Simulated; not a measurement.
A relaxation computed with an electronic-structure code, from input to last step.

```yaml
crystal:
  lattice:
    - [-3.0421390431, 3.0421390431, 2.4827621954]
    - [3.0421390431, -3.0421390431, 2.4827621954]
    - [3.0421390431, 3.0421390431, -2.4827621954]
  atoms:
    - { symbol: Ta, position: [0.16135385, 0.66135385, 0.82270769] }
    - { symbol: Ta, position: [0.66135385, 0.83864616, 0.5] }
    - { symbol: Ta, position: [0.33864615, 0.16135385, 0.5] }
    - { symbol: Ta, position: [0.83864616, 0.33864615, 0.17729231] }
    - { symbol: Co, position: [0.75, 0.75, 0.0] }
    - { symbol: Co, position: [0.25, 0.25, 0.0] }
basis:
  ecutwfc: 420
kpoints:
  mp_grid: { grid: [10, 10, 10] }
hamiltonian:
  xc: pbe
scf:
  occupations: { method: gaussian, width: 0.1 }
output:
  forces: true
  stress: true
  eigenvalues: true
relax:
  adjacent_minimum: "off"
  f_tol: 0.01
  max_steps: 40
```

```bash
dft run input.yaml --threads 1 --pin off --max-ram 2560MiB --backend cpu --events-out ev --progress --plain --runs-dir out
```

Method: DFT PBE, scalar-relativistic, plane waves, PAW.

Of 3 frames 3 are shown, positions in Å and forces in eV/Å; the SCF threshold varies from step to step. The mark taken_back stands on steps that the optimiser undid.

```xyz
6
Lattice="-3.0421 3.0421 2.4828 3.0421 -3.0421 2.4828 3.0421 3.0421 -2.4828" Properties=species:S:1:pos:R:3:forces:R:3 pbc="T T T" step=1 free_energy_over_end_meV_per_atom=0.09
Ta    4.0239    0.9817    0.0000   -0.0557   -0.0557    0.0000
Ta    2.0604    0.9817    2.4828    0.0557   -0.0557    0.0000
Ta    0.9817    2.0604    0.0000   -0.0557    0.0557    0.0000
Ta   -0.9817    2.0604    2.4828    0.0557    0.0557    0.0000
Co    0.0000    0.0000    3.7241    0.0000    0.0000    0.0000
Co    0.0000    0.0000    1.2414    0.0000    0.0000    0.0000
6
Lattice="-3.0421 3.0421 2.4828 3.0421 -3.0421 2.4828 3.0421 3.0421 -2.4828" Properties=species:S:1:pos:R:3:forces:R:3 pbc="T T T" step=2 free_energy_over_end_meV_per_atom=0.49 taken_back
Ta    4.0156    0.9735    0.0000    0.1293    0.1293    0.0000
Ta    2.0686    0.9735    2.4828   -0.1293    0.1293    0.0000
Ta    0.9735    2.0686    0.0000    0.1293   -0.1293    0.0000
Ta   -0.9735    2.0686    2.4828   -0.1293   -0.1293    0.0000
Co    0.0000    0.0000    3.7241    0.0000    0.0000    0.0000
Co    0.0000    0.0000    1.2414    0.0000    0.0000    0.0000
6
Lattice="-3.0421 3.0421 2.4828 3.0421 -3.0421 2.4828 3.0421 3.0421 -2.4828" Properties=species:S:1:pos:R:3:forces:R:3 pbc="T T T" step=3 free_energy_over_end_meV_per_atom=0.00
Ta    4.0213    0.9792    0.0000    0.0011    0.0011    0.0000
Ta    2.0630    0.9792    2.4828   -0.0011    0.0011    0.0000
Ta    0.9792    2.0630    0.0000    0.0011   -0.0011    0.0000
Ta   -0.9792    2.0630    2.4828   -0.0011   -0.0011    0.0000
Co    0.0000    0.0000    3.7241    0.0000    0.0000    0.0000
Co    0.0000    0.0000    1.2414    0.0000    0.0000    0.0000
```

Time: 47 s on 1 thread of Intel(R) Xeon(R) Platinum 8488C (Sapphire Rapids), on a shared host, peak memory 0.68 GiB.

Spin–orbit coupling is left out, which can shift energies with elements as heavy as these. Spin polarisation was left out, and a magnetic state may lie lower.